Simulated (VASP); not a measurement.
# TiO (P-62m) in VASP: notebook

The runs below take TiO through single point, with PBE.

Program: VASP 6.6.1. These are calculated values, not measurements. Logs are shortened: lines on timing, memory, paths and dates and some standing lists are left out, and cuts for length are marked.

## 1. The structure

It takes space group P-62m (No. 189, hexagonal). Conventional cell: a = 4.989 Å, b = 4.989 Å, c = 2.873 Å, α = 90.00°, β = 90.00°, γ = 120.00°. Ti (site symmetry -62m) has 3 O at 1.97 Å as nearest neighbours. Around Ti (site symmetry -6) lie 6 O at 2.10 Å. Around O (site symmetry m2m) lie 5 Ti at 1.97 to 2.10 Å.

The cell comes from a database or a generator and needn't be the stable form of this composition.

## 2. Single point, PBE

INCAR

```
ADDGRID = F
ALGO = Normal
EDIFF = 1E-6
ENCUT = 450
GGA = PE
ISIF = 2
ISMEAR = 0
LASPH = T
LCHARG = F
LREAL = Auto
LWAVE = F
NELM = 100
PREC = Accurate
SIGMA = 0.05
```

KPOINTS

```
k-points
0
Gamma
  3 3 4
```

POSCAR

```
TiO
1.0
    4.9890877720      0.0000000000      0.0000000000
   -2.4945438860      4.3206767523      0.0000000000
    0.0000000000      0.0000000000      2.8733134400
Ti O
3 3
Direct
    0.0160160000      0.0072290000     -0.0050380000
    0.3235960000      0.6568090000      0.4991360000
    0.6571210000      0.3260330000      0.4740560000
   -0.0081450000      0.3758410000      0.0271620000
    0.3870990000     -0.0125600000      0.0093680000
    0.6028860000      0.6045570000      0.0196310000
```

Potentials or basis: VASP PAW PBE potentials, release 64 (Ti_sv, O).

Run with:

```sh
$ cat potpaw_PBE.64/Ti_sv/POTCAR potpaw_PBE.64/O/POTCAR > POTCAR
$ mpirun -np 1 vasp_std > vasp.out
```

OUTCAR:

```text
EDIFF = 1E-6
   ENCUT = 450
   GGA = PE
   ISIF = 2
   ISMEAR = 0
   LASPH = T
   LREAL = Auto
   NELM = 100
   PREC = Accurate

 Found     19 irreducible k-points:

 Following reciprocal coordinates:
            Coordinates               Weight
  0.000000  0.000000  0.000000      1.000000
  0.333333  0.000000  0.000000      2.000000
  0.000000  0.333333  0.000000      2.000000
 -0.333333  0.333333  0.000000      2.000000
  0.333333  0.333333  0.000000      2.000000
  0.000000  0.000000  0.250000      2.000000
   k-points           NKPTS =     19   k-points in BZ     NKDIM =     19   number of bands    NBANDS=     32
   number of dos      NEDOS =    301   number of ions     NIONS =      6
   total plane-waves  NPLWV =  25920
   dimension x,y,z NGX =    36 NGY =   36 NGZ =   20
   dimension x,y,z NGXF=    72 NGYF=   72 NGZF=   40
   ions per type =               3   3
   NGX,Y,Z   is equivalent  to a cutoff of  12.00, 12.00, 11.57 a.u.
   NGXF,Y,Z  is equivalent  to a cutoff of  23.99, 23.99, 23.14 a.u.
 SYSTEM =  unknown system
   PREC   = accura    normal or accurate (medium, high low for compatibility)
   ISTART =      0    job   : 0-new  1-cont  2-samecut
   ICHARG =      2    charge: 1-file 2-atom 10-const
   ISPIN  =      1    spin polarized calculation?
   LNONCOLLINEAR =      F non collinear calculations
   LSORBIT =      F    spin-orbit coupling
   LASPH  =      T    aspherical Exc in radial PAW
   ENCUT  =  450.0 eV  33.07 Ry    5.75 a.u.   8.63  8.63  4.97*2*pi/ulx,y,z
   NELM   =    100;   NELMIN=  2; NELMDL= -5     # of ELM steps
   EDIFF  = 0.1E-05   stopping-criterion for ELM
   LREAL  =      T    real-space projection
   EDIFFG = 0.1E-04   stopping-criterion for IOM
   NSW    =      0    number of steps for IOM
   IBRION =     -1    ionic relax: 0-MD 1-quasi-New 2-CG
   NFREE  =      0    steps in history (QN), initial steepest desc. (CG)
   ISIF   =      2    stress and relaxation
   ISYM   =      2    0-nonsym 1-usesym 2-fastsym
   POTIM  = 0.5000    time-step for ionic-motion
   TEBEG  =    0.0;   TEEND  =   0.0 temperature during run
   PSTRESS=    0.0 pullay stress
   NELECT =      54.0000    total number of electrons
   NUPDOWN=      -1.0000    fix difference up-down
   EMIN   =  10.00;   EMAX   =-10.00  energy-range for DOS
   EFERMI =   0.00;   METHOD = LEGACY
   ISMEAR =     0;   SIGMA  =   0.05  broadening in eV -4-tet -1-fermi 0-gaus
   EFERMI_NEDOS =   21; number of points for ismear=-14 and -15
   IALGO  =     38    algorithm
   IMIX   =      4    mixing-type and parameters
     AMIX     =   0.40;   BMIX     =  1.00
     AMIX_MAG =   1.60;   BMIX_MAG =  1.00
  volume/ion in A,a.u.               =      10.32        69.66
  Fermi-wavevector in a.u.,A,eV,Ry     =   1.563942  2.955423 33.278709  2.445916
  Thomas-Fermi vector in A             =   2.666639
   LORBIT       =      0    0 simple, 1 ext, 2 COOP (PROOUT), +10 PAW based schemes
   GGA     = PE    functional components
   LHFCALC =     F    Hartree Fock is set to
   AEXX    =    0.0000 exact exchange contribution
   IVDW    =     0    specifies the selected vdW correction
   LEPSILON=     F    determine dielectric tensor
   LRPA    =     F    only Hartree local field effects (RPA)
 non-spin polarized calculation
 Gauss-broadening in eV      SIGMA  =   0.05
  energy-cutoff  :      450.00
  volume of cell :       61.94
 maximum number of plane-waves:      1366
 NGX is ok and might be reduce to    36
   NGX = 17   NGY = 17   NGZ =  9

 number of electron      54.0000003 magnetization

 Free energy of the ion-electron system (eV)
  ---------------------------------------------------
  ext. energy  EPLUGINS =         0.00000000
  ---------------------------------------------------
  free energy    TOTEN  =       -53.49249738 eV

  energy without entropy =      -53.49224264  energy(sigma->0) =      -53.49237001

 E-fermi :  10.7773     XC(G=0): -12.4573

 val. band max:       10.6980078578   @ k =  -0.3333   0.3333   0.5000
 cond. band min:      10.8566357877   @ k =  -0.3333   0.3333   0.0000
 fundamental gap:      0.1586279299
 Fermi energy:        10.7772672739

 k-point     1 :       0.0000    0.0000    0.0000
  band No.  band energies     occupation
      1     -47.5879      2.00000
      2     -47.5038      2.00000
      3     -47.0508      2.00000
      4     -24.0827      2.00000
      5     -24.0343      2.00000
      6     -23.7785      2.00000
[... 24 lines left out ...]
     31      11.4558      0.00000
     32      11.5135      0.00000

 k-point     2 :       0.3333    0.0000    0.0000
  band No.  band energies     occupation
      1     -47.5720      2.00000
      2     -47.5188      2.00000
      3     -47.0521      2.00000
      4     -24.1201      2.00000
      5     -24.0118      2.00000
      6     -23.7625      2.00000
[... 24 lines left out ...]
     31      11.7252      0.00000
     32      11.8604      0.00000

 k-point     3 :       0.0000    0.3333    0.0000
  band No.  band energies     occupation
      1     -47.5724      2.00000
      2     -47.5184      2.00000
      3     -47.0521      2.00000
      4     -24.1094      2.00000
      5     -24.0215      2.00000
      6     -23.7713      2.00000
[... 24 lines left out ...]
     31      11.7216      0.00000
     32      11.8259      0.00000

 k-point     4 :      -0.3333    0.3333    0.0000
  band No.  band energies     occupation
      1     -47.5717      2.00000
      2     -47.5191      2.00000
      3     -47.0522      2.00000
      4     -24.1206      2.00000
      5     -24.0037      2.00000
      6     -23.7498      2.00000
[... 24 lines left out ...]
     31      11.7962      0.00000
     32      11.8552      0.00000

 k-point     5 :       0.3333    0.3333    0.0000
  band No.  band energies     occupation
      1     -47.5590      2.00000
      2     -47.5312      2.00000
      3     -47.0527      2.00000
      4     -24.0861      2.00000
      5     -23.9514      2.00000
      6     -23.9144      2.00000
[... 24 lines left out ...]
     31      11.7953      0.00000
     32      12.2355      0.00000

 k-point     6 :       0.0000    0.0000    0.2500
  band No.  band energies     occupation
      1     -47.5588      2.00000
      2     -47.4778      2.00000
      3     -47.0294      2.00000
      4     -24.0526      2.00000
      5     -24.0030      2.00000
      6     -23.9692      2.00000
[... 24 lines left out ...]
     31      11.7135      0.00000
     32      11.7928      0.00000

 [... further k-points ...]

------------------------ aborting loop because EDIFF is reached ----------------------------------------

  FORCE on cell =-STRESS in cart. coord.  units (eV):
  Direction    XX          YY          ZZ          XY          YZ          ZX
  --------------------------------------------------------------------------------------
  -------------------------------------------------------------------------------------
  Total        2.8326474      1.3961896      1.3770525     -0.9685825      0.0574374     -0.0722630
  in kB       73.2735392     36.1159516     35.6209220    -25.0548193      1.4857638     -1.8692637
  external PRESSURE =      48.3368043 kB  Pullay stress =       0.0000000 kB

 VOLUME and BASIS-vectors are now :
 -----------------------------------------------------------------------------
  energy-cutoff  :      450.00
  volume of cell :       61.94
      direct lattice vectors                 reciprocal lattice vectors
     4.989087772  0.000000000  0.000000000     0.200437444  0.115722612  0.000000000
    -2.494543886  4.320676752  0.000000000     0.000000000  0.231445224  0.000000000
     0.000000000  0.000000000  2.873313440     0.000000000  0.000000000  0.348030252

 POSITION                                       TOTAL-FORCE (eV/Angst)
 -----------------------------------------------------------------------------------
      0.06187      0.03123      2.85884        -1.134186     -1.512969      0.486745
     -0.02399      2.83786      1.43417         0.343924      0.068068      0.772288
      2.46513      1.40868      1.36211         0.264370      0.047035      2.106364
      4.01090      1.62389      0.07804        -0.346315      0.961698     -1.360756
     -0.53194      4.26641      0.02692         0.603446      0.238959     -0.840594
      1.49976      2.61210      0.05641         0.268761      0.197208     -1.164048
 -----------------------------------------------------------------------------------
    total drift:                                0.002095     -0.000346      0.000161

  FREE ENERGIE OF THE ION-ELECTRON SYSTEM (eV)
  ---------------------------------------------------
  free  energy   TOTEN  =       -53.4924973760 eV

  energy  without entropy=      -53.4922426442  energy(sigma->0) =      -53.49237001
```

It took 37 s on 1 thread of Intel Xeon Platinum 8488C (Sapphire Rapids), shared host; peak memory 0.17 GiB.

The run converged, but some of its settings lie outside the range that counts as converged, so its numbers aren't taken as properties of the crystal.

What came out:

- Free energy: -53.4925 eV
- Largest force: 2.123 eV/Å
- Band gap on the k mesh: none (metal or under the smearing width)

Caveat: the k mesh is coarse (spacing up to 0.55 Å⁻¹), so the values aren't converged; the cutoff is under 1.25 times the usual one of these potentials, so pressure, stress and relaxed cells hold a basis-set (Pulay) error; semilocal functionals often make such compounds metallic where correlation or magnetic order opens a gap, which also shifts bond lengths.

## 3. Single point, PBE

INCAR

```
ADDGRID = F
ALGO = Normal
EDIFF = 0.01
ENCUT = 450
GGA = PE
ISIF = 2
ISMEAR = 0
LASPH = T
LCHARG = F
LREAL = F
LWAVE = F
NELM = 100
PREC = Accurate
SIGMA = 0.05
```

KPOINTS is that of step 2.

POSCAR

```
TiO
1.0
    4.9890877720      0.0000000000      0.0000000000
   -2.4945438860      4.3206767523      0.0000000000
    0.0000000000      0.0000000000      2.8733134400
Ti O
3 3
Direct
    0.0000000000      0.0000000000      0.0000000000
    0.3333333333      0.6666666667      0.5000000000
    0.6666666667      0.3333333333      0.5000000000
    0.0000000000      0.3944407600      0.0000000000
    0.3944407600      0.0000000000      0.0000000000
    0.6055592400      0.6055592400      0.0000000000
```

Potentials or basis: VASP PAW PBE potentials, release 64 (Ti_sv, O).

Run with:

```sh
$ cat potpaw_PBE.64/Ti_sv/POTCAR potpaw_PBE.64/O/POTCAR > POTCAR
$ mpirun -np 1 vasp_std > vasp.out
```

OUTCAR:

```text
EDIFF = 0.01
   ENCUT = 450
   GGA = PE
   ISIF = 2
   ISMEAR = 0
   LASPH = T
   LREAL = F
   NELM = 100
   PREC = Accurate

 Found      9 irreducible k-points:

 Following reciprocal coordinates:
            Coordinates               Weight
  0.000000  0.000000  0.000000      1.000000
  0.333333  0.000000  0.000000      6.000000
  0.333333  0.333333  0.000000      2.000000
  0.000000  0.000000  0.250000      2.000000
  0.333333  0.000000  0.250000     12.000000
  0.333333  0.333333  0.250000      4.000000
   k-points           NKPTS =      9   k-points in BZ     NKDIM =      9   number of bands    NBANDS=     32
   number of dos      NEDOS =    301   number of ions     NIONS =      6
   total plane-waves  NPLWV =  25920
   dimension x,y,z NGX =    36 NGY =   36 NGZ =   20
   dimension x,y,z NGXF=    72 NGYF=   72 NGZF=   40
   ions per type =               3   3
   NGX,Y,Z   is equivalent  to a cutoff of  12.00, 12.00, 11.57 a.u.
   NGXF,Y,Z  is equivalent  to a cutoff of  23.99, 23.99, 23.14 a.u.
 SYSTEM =  unknown system
   PREC   = accura    normal or accurate (medium, high low for compatibility)
   ISTART =      0    job   : 0-new  1-cont  2-samecut
   ICHARG =      2    charge: 1-file 2-atom 10-const
   ISPIN  =      1    spin polarized calculation?
[... 60 lines left out ...]
 Fermi energy:        10.7011783267

 k-point     1 :       0.0000    0.0000    0.0000
  band No.  band energies     occupation
      1     -47.6213      2.00000
      2     -47.5424      2.00000
      3     -47.0768      2.00000
      4     -24.0808      2.00000
      5     -24.0808      2.00000
      6     -23.7895      2.00000
[... 199 lines left out ...]
     31      11.8384      0.00000
     32      12.2193      0.00000

 [... further k-points ...]

------------------------ aborting loop because EDIFF is reached ----------------------------------------

  FORCE on cell =-STRESS in cart. coord.  units (eV):
  Direction    XX          YY          ZZ          XY          YZ          ZX
  --------------------------------------------------------------------------------------
  -------------------------------------------------------------------------------------
  Total       -0.2044422     -0.2044422     -0.3478627      0.0000000     -0.0000000      0.0000000
  in kB       -5.2884120     -5.2884120     -8.9983419      0.0000000     -0.0000000      0.0000000
  external PRESSURE =      -6.5250553 kB  Pullay stress =       0.0000000 kB

 VOLUME and BASIS-vectors are now :
 -----------------------------------------------------------------------------
  energy-cutoff  :      450.00
  volume of cell :       61.94
      direct lattice vectors                 reciprocal lattice vectors
     4.989087772  0.000000000  0.000000000     0.200437444  0.115722612  0.000000000
    -2.494543886  4.320676752  0.000000000     0.000000000  0.231445224  0.000000000
     0.000000000  0.000000000  2.873313440     0.000000000  0.000000000  0.348030252

 POSITION                                       TOTAL-FORCE (eV/Angst)
 -----------------------------------------------------------------------------------
      0.00000      0.00000      0.00000         0.000000     -0.000000      0.000000
     -0.00000      2.88045      1.43666         0.000000      0.000000      0.000000
      2.49454      1.44023      1.43666         0.000000      0.000000      0.000000
     -0.98395      1.70425      0.00000        -0.005181      0.008974      0.000000
      1.96790      0.00000      0.00000         0.010363      0.000000     -0.000000
      1.51059      2.61643      0.00000        -0.005181     -0.008974      0.000000
 -----------------------------------------------------------------------------------
    total drift:                               -0.000002     -0.000004     -0.000002

  FREE ENERGIE OF THE ION-ELECTRON SYSTEM (eV)
  ---------------------------------------------------
  free  energy   TOTEN  =       -53.7956774957 eV

  energy  without entropy=      -53.7956774957  energy(sigma->0) =      -53.79567750
```

stdout:

```text
POSCAR found type information on POSCAR TiO
 POSCAR found :  2 types and       6 ions
 scaLAPACK will be used
 LDA part: xc-table for (Slater+PW92), standard interpolation
 POSCAR, INCAR and KPOINTS ok, starting setup
 FFT: planning ... GRIDC
 FFT: planning ... GRID_SOFT
 FFT: planning ... GRID
 WAVECAR not read
 entering main loop
```

Run time: 8.9 s. Hardware: 1 thread of Intel Xeon Platinum 8488C (Sapphire Rapids), shared host; peak memory 0.16 GiB.

The run converged, but some of its settings lie outside the range that counts as converged, so its numbers aren't taken as properties of the crystal.

Results:

```yaml
Free_energy: -53.7957 eV
Largest_force: 0.010 eV/Å
Band_gap_on_the_k_mesh: none (metal or under the smearing width)
```

Caveat: the k mesh is coarse (spacing up to 0.55 Å⁻¹), so the values aren't converged; the cutoff is under 1.25 times the usual one of these potentials, so pressure, stress and relaxed cells hold a basis-set (Pulay) error; semilocal functionals often make such compounds metallic where correlation or magnetic order opens a gap, which also shifts bond lengths.

[end of part 1 of 3]
